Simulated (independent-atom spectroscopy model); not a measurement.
# Electron backscattering and penetration of RbHS

Material: RbHS, density 2.47 g/cm³ (from a DFT-relaxed cell). Monte Carlo simulation with 6000 electron tracks, free-atom Dirac elastic cross sections and the Joy-Luo stopping power; no straggling, secondaries or channelling.

Input settings:

```yaml
task: "sem"
elements: ["Rb", "H", "S"]
counts: [1, 1, 1]
density: 2.47   # g/cm^3
beam_energy: [3, 5, 7]   # keV
tilt: 0   # deg
```

Beam tilt 0° from the normal.

| beam (keV) | backscatter coefficient | mean exit energy / beam energy | depth holding 99 % of tracks (nm) | median deposition depth (nm) | radius holding 90 % of exits (nm) |
| --- | --- | --- | --- | --- | --- |
| 3 | 0.30 | 0.70 | 180 | 56 | 92 |
| 5 | 0.30 | 0.69 | 400 | 130 | 210 |
| 7 | 0.30 | 0.68 | 670 | 210 | 360 |

Run: 0.44 s of CPU time on 1 thread of Intel(R) Xeon(R) Processor @ 2.60GHz (shared host), peak memory 0.87 GiB.
